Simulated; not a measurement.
**LaC2 (CaC2 type): a single-point run**

Aim: a sound single-point run of LaC2 (CaC2 type). The structure is shown as the input types it.

Method: DFT PBE, spin-orbit coupling, plane waves, PAW.

**Experimental background.**

The values concern the tetragonal CaC₂-type phase, I4/mmm, not the cubic form stable at high temperature.

Powder diffraction with Cu Kα₁ radiation gave a = 3.9323 ± 0.0006 Å and c = 6.574 ± 0.001 Å, with a conventional-cell volume of 101.65 Å³ at ambient pressure [1]. The LaC₂ was a minority phase, below about 15%, in a La₂C₃ powder, and was identified from weak extra reflections [1]. A reference work lists a = 3.934 Å and c = 6.572 Å [2], within about 0.002 Å of the powder values. Thermal expansion and zero-point motion enlarge the measured cell relative to a static calculation, by roughly a few tenths of a percent in length, which far exceeds the quoted errors.

The same reference work gives 1.28 Å for the C–C distance within the C₂ pair, and La–C distances of 2.65 Å to two carbons and 2.85 Å to eight more [2]. These suit a check of the C₂ geometry, not a test at the level of 0.01 Å.

Synchrotron powder diffraction in a diamond anvil cell at room temperature, on the same mixed-phase material, gave B₀ = 76.3 ± 9 GPa and B′ = 4.6 ± 1.5 from a Birch fit to data up to 13 GPa [1]. The two parameters are correlated in such a fit and are best compared as a pair. An error of about 12% in B₀ leaves little power to discriminate between functionals.

Compiled data put the superconducting transition at 1.66 K [3] and the formation enthalpy from the elements at −17 kcal/mol at 298.15 K [4]. The enthalpy is an old value, given to the nearest kcal/mol, and serves only as a coarse check.

Sources

[1] "Structural properties of the sesquicarbide superconductor La2C3 at high pressure" (2005, arXiv:cond-mat/0503597)
[2] a printed reference work, on crystal structures of tetragonal calcium carbide type compounds
[3] a printed reference work, on superconducting transition temperatures of compounds and alloys
[4] a printed reference work, on standard thermodynamic properties of inorganic compounds

The runs below aren't set against these values.

## (1) The structure to begin with

The structure is tetragonal, space group I4/mmm (No. 139). The conventional cell has a = 2.767 Å, b = 2.767 Å, c = 4.600 Å, α = 90.00°, β = 90.00°, γ = 90.00°. La (site symmetry 4/mmm) has 10 C at 1.85 to 2.01 Å as nearest neighbours. C (site symmetry 4mm) has 1 C at 0.91 Å as nearest neighbours.

Structure file:

```cif
data_structure
_symmetry_space_group_name_H-M 'P 1'
_symmetry_Int_Tables_number 1
_cell_length_a 3.0193
_cell_length_b 3.0193
_cell_length_c 3.0193
_cell_angle_alpha 125.463
_cell_angle_beta 125.463
_cell_angle_gamma 80.773
_cell_volume 17.60
loop_
_atom_site_label
_atom_site_type_symbol
_atom_site_fract_x
_atom_site_fract_y
_atom_site_fract_z
_atom_site_occupancy
La1 La 0.00000 0.00000 0.00000 1
C1 C 0.40142 0.40142 0.00000 1
C2 C 0.59858 0.59858 0.00000 1
```

## (2) The calculation

Contents of input.yaml:

```yaml
crystal:
  lattice:
    - [-1.38332237, 1.38332237, 2.29976554]
    - [1.38332237, -1.38332237, 2.29976554]
    - [1.38332237, 1.38332237, -2.29976554]
  atoms:
    - { symbol: La, position: [0.0, 0.0, 0.0] }
    - { symbol: C, position: [0.4014236001, 0.4014236001, 0.0] }
    - { symbol: C, position: [0.5985763999, 0.5985763999, 0.0] }
basis:
  ecutwfc: 420
  ecutrho_ratio: 4
kpoints:
  mp_grid: { grid: [12, 12, 12] }
hamiltonian:
  xc: pbe
scf:
  occupations: { method: gaussian, width: 0.05 }
  max_iter: 75
output:
  forces: true
  stress: true
magnetization:
  noncollinear: true
  spin_orbit: true
```

Launch:

```console
> dft run input.yaml --threads 4 --pin off --max-ram 8192MiB --backend cpu --events-out ev --progress --plain --runs-dir out
```

What happens when this is run?

The program finished normally. It gives a pressure of 738 GPa and a largest force of 79.5 eV/Å, which is large; a structure far from rest gives such values too, whatever the setting.

All distances are much too short, so cores begin to overlap. The shortest distance in the input is 0.91 Å, between atoms 2 (C) and 3 (C).

Fix: use the intended lattice or bond lengths.

Timing: of two timed runs behind this (inputs of 3 atoms), the shorter took 8.9 s of wall time and the longer 68 s, on 4 threads of Intel Xeon Platinum 8175M (Skylake/Cascade Lake). The hosts were shared with other jobs. The program was a development build.
